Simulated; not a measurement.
**One structure type (Pm-3m), one member withheld**

The calculation used an electronic-structure code, DFT, PBE, all-electron LAPW, scalar-relativistic.

All cells have space group Pm-3m and are held fixed (conventional cell and sites). Prototypes and MP cells are computed structures that needn't be known or stable phases of these compounds. Gaps are the smallest over the k mesh and a high-symmetry path; Bader charges come from PAW runs of the same cells. Semilocal functionals give too small gaps and can close them; gaps under 0.4 eV may also close off the mesh. Rows with a moment start ferromagnetic; other orders may lie lower, and can open a gap.

No spin–orbit coupling, which matters for the heavy atoms here.

Na3ClO: a = 4.50 Å, b = 4.50 Å, c = 4.50 Å; Na 3d (0.500 0.000 0.000), Cl 1b (0.500 0.500 0.500), O 1a (0.000 0.000 0.000); 5×5×5 mesh, smearing 0.03 eV, COD 9007768, reported
SrVO3: a = 3.84 Å, b = 3.84 Å, c = 3.84 Å; Sr 1b (0.500 0.500 0.500), V 1a (0.000 0.000 0.000), O 3d (0.500 0.000 0.000); 7×7×7 mesh, smearing 0.05 eV, COD 1512117, reported
BaZrO3: a = 4.18 Å, b = 4.18 Å, c = 4.18 Å; Ba 1b (0.500 0.500 0.500), Zr 1a (0.000 0.000 0.000), O 3d (0.500 0.000 0.000); 5×5×5 mesh, smearing 0.03 eV, COD 1538369, reported, may be off
K3IO: a = 5.28 Å, b = 5.28 Å, c = 5.28 Å; K 3d (0.500 0.000 0.000), I 1b (0.500 0.500 0.500), O 1a (0.000 0.000 0.000); 5×5×5 mesh, smearing 0.02 eV, COD 8103885, reported
Li3BrO: a = 4.06 Å, b = 4.06 Å, c = 4.06 Å; Li 3d (0.500 0.000 0.000), Br 1b (0.500 0.500 0.500), O 1a (0.000 0.000 0.000); 5×5×5 mesh, smearing 0.01 eV, COD 7223666, reported
KTaO3: a = 3.99 Å, b = 3.99 Å, c = 3.99 Å; K 1b (0.500 0.500 0.500), Ta 1a (0.000 0.000 0.000), O 3d (0.500 0.000 0.000); 5×5×5 mesh, smearing 0.01 eV, COD 2102087, measured

```csv
compound,P (GPa),gap (eV),cell moment (μB),Bader charges (e)
Na3ClO,0.9,2.13,unpolarised run,"Na +0.83, Cl -0.93, O -1.56"
SrVO3,2.3,none,0.0,"Sr +1.59, V +2.06, O -1.22"
K3IO,1.1,1.14,unpolarised run,"K +0.76, I -0.82, O -1.48"
Li3BrO,-2.3,4.08,unpolarised run,"Li +0.88, Br -0.95, O -1.70"
KTaO3,5.5,2.23,unpolarised run,"K +0.82, Ta +2.92, O -1.25"
```

Question: Predict the row of BaZrO3 (no spin polarisation).

Answer: P (GPa): 5.2, gap (eV): 3.25, Bader charges (e): Ba +1.53, Zr +2.55, O -1.36.

Timing: 12 timed runs behind this (inputs of 5 atoms) needed 4.1 to 55 s of wall time each (median 20 s), on 2 threads of Arm Neoverse V1 (where recorded). Launch command of the longest: `dft run input.yaml --threads 2 --pin off --max-ram 6144MiB --backend cpu --events-out ev --progress --plain --runs-dir out`. Some hosts were shared, and the program was a development build.
